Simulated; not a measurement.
The system is HBr.

```xyz
2
Lattice="0.0000 2.8200 3.0315 2.7775 0.0000 3.0315 2.7775 2.8200 0.0000" Properties=species:S:1:pos:R:3 pbc="T T T"
Br    2.7775    2.8200    3.0315
H     0.0000    0.0000    0.0000
```

- Program: an electronic-structure code
- Task: single point
- Functional: PBE
- Potentials or basis: built-in PAW
- Cutoff: 420 eV (not typed: the program's choice for these potentials)
- k mesh: 8 × 8 × 8
- Occupations: fermi-dirac, width 0.05 eV
- Spin: no spin polarisation

On this cell: pressure -7.0 GPa; largest force under 0.003 eV/Å; band gap on the k mesh none (metal or under the smearing width).

The same run follows on a disturbed copy (atoms moved at random, drawn with an rms of 0.05 Å):

```xyz
2
Lattice="0.0000 2.8200 3.0315 2.7775 0.0000 3.0315 2.7775 2.8200 0.0000" Properties=species:S:1:pos:R:3 pbc="T T T"
Br    2.7942    2.8474    2.9798
H    -0.0047    0.0250    0.0065
```

Question: What does the disturbed cell give?

Answer: The energy (extrapolated to zero smearing) moves by -2.0 meV/atom; pressure -7.0 GPa; largest force 0.139 eV/Å; band gap on the k mesh none (metal or under the smearing width).

Forces in eV/Å, atoms in the order of the input:
```
Br   0.096  0.009 -0.100
H   -0.096 -0.009  0.100
```

Stress tensor (GPa, compression positive):
```
-9.26  0.00 -0.02
 0.00 -7.98  0.00
-0.02  0.00 -3.91
```

The energy falls, though the first cell shows no forces: that form is unstable against this distortion, unless noise or another electronic state is at work.

Cost: of two timed runs behind this (PBE single point; inputs of 2 atoms), the shorter needed 0.97 s of wall time and the longer 3.6 s, on 2 threads of Arm Neoverse V2. Launch command: `dft run input.yaml --threads 2 --pin off --max-ram 5120MiB --backend cpu --events-out ev --progress --plain --runs-dir out`. The hosts were shared, so the times are rough. The program was a development build.
